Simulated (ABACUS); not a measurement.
SiC (Moissanite 3C):

```
Si C
1.0
     0.00000    2.17900    2.17900
     2.17900    0.00000    2.17900
     2.17900    2.17900    0.00000
Si C
1 1
Direct
  0.00000 0.00000 0.00000
  0.75000 0.75000 0.75000
```

Base run:

* Program: ABACUS 3.10.1
* Functional: HLE16
* Potentials or basis: SPMS ONCV 1.0 PBE
* Cutoff: 1116 eV
* Density cutoff: 4463 eV
* Basis: plane waves
* k mesh: 8 × 8 × 8
* Occupations: fermi-dirac, width 0.05 eV
* Spin: no spin polarisation

Its results: band gap on the k mesh 2.18 eV, indirect (least direct gap 5.20 eV); pressure -41.3 GPa.

Question: The run is repeated on the same cell with these changes: functional from HLE16 to LDA; potentials or basis from SPMS ONCV 1.0 PBE to GBRV ultrasoft 1.5 LDA; cutoff from 1116 eV to 544 eV; density cutoff from 4463 eV to 4354 eV. What comes out?

Answer: Band gap on the k mesh 1.32 eV, indirect (least direct gap 4.51 eV); pressure -4.6 GPa.

Caveats: the cell as given lies far from equilibrium (some runs); the potentials were made for a functional far from this one (some runs); so large a pressure means that the cell lies far from this level's equilibrium, or that cutoff or potentials fall short (some runs); the potentials were made for another functional, which shifts forces and pressure (some runs).

A k mesh can miss the band edges.

Wall time of the runs with 2 atoms in the input: HLE16 band structure, 7.2 s; LDA band structure, 7.9 s. They ran on 4 MPI ranks of Intel Xeon Platinum 8259CL (Skylake/Cascade Lake). This isn't a like-for-like benchmark. The hosts were shared with other jobs, which can slow a run.
